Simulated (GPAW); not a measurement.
PbS (Galena):

```xyz
2
Lattice="0.0000 2.9657 2.9657 2.9657 0.0000 2.9657 2.9657 2.9657 0.0000" Properties=species:S:1:pos:R:3 pbc="T T T"
Pb    0.0000    0.0000    0.0000
S     2.9657    2.9657    2.9657
```

| Item | Value |
| --- | --- |
| Program | GPAW 26.7.0 |
| Task | relaxation of cell and atoms |
| Functional | PBE |
| Potentials or basis | GPAW PAW data sets (gpaw-data 1.2.1) |
| Cutoff | 600 eV |
| Basis | pw |
| k mesh | 8 × 8 × 8 |
| Occupations | fermi-dirac, width 0.05 eV |
| Spin | no spin polarisation |

At the start: pressure 2.0 GPa; volume 26.09 Å³/atom.

Where does the relaxation end?

Over 3 steps the energy falls by 5.8 meV/atom and the volume is 26.99 Å³/atom (+3.4 %); space group Fm-3m (No. 225, to 0.05 Å).

The path:
| step | energy change (eV) | largest force (eV/Å) | pressure (GPa) | volume (Å³) |
| --- | --- | --- | --- | --- |
| 1 | 0.0000 | 0.0000 | 1.99 | 52.17 |
| 2 | -0.0041 | 0.0000 | 1.57 | 52.53 |
| 3 | -0.0117 | 0.0000 | 0.05 | 53.97 |

Final structure:
```
Pb S
1.0
     0.00000    2.99945    2.99945
     2.99945    0.00000    2.99945
     2.99945    2.99945    0.00000
Pb S
1 1
Direct
  0.00000 0.00000 0.00000
  0.50000 0.50000 0.50000
```

Caveat: the real-space grid changes only in steps as the cell moves.

The PBE cell relaxation behind this (2 atoms in its input) took 56 s of wall time on one thread of Arm Neoverse V1. The host was shared with other jobs.
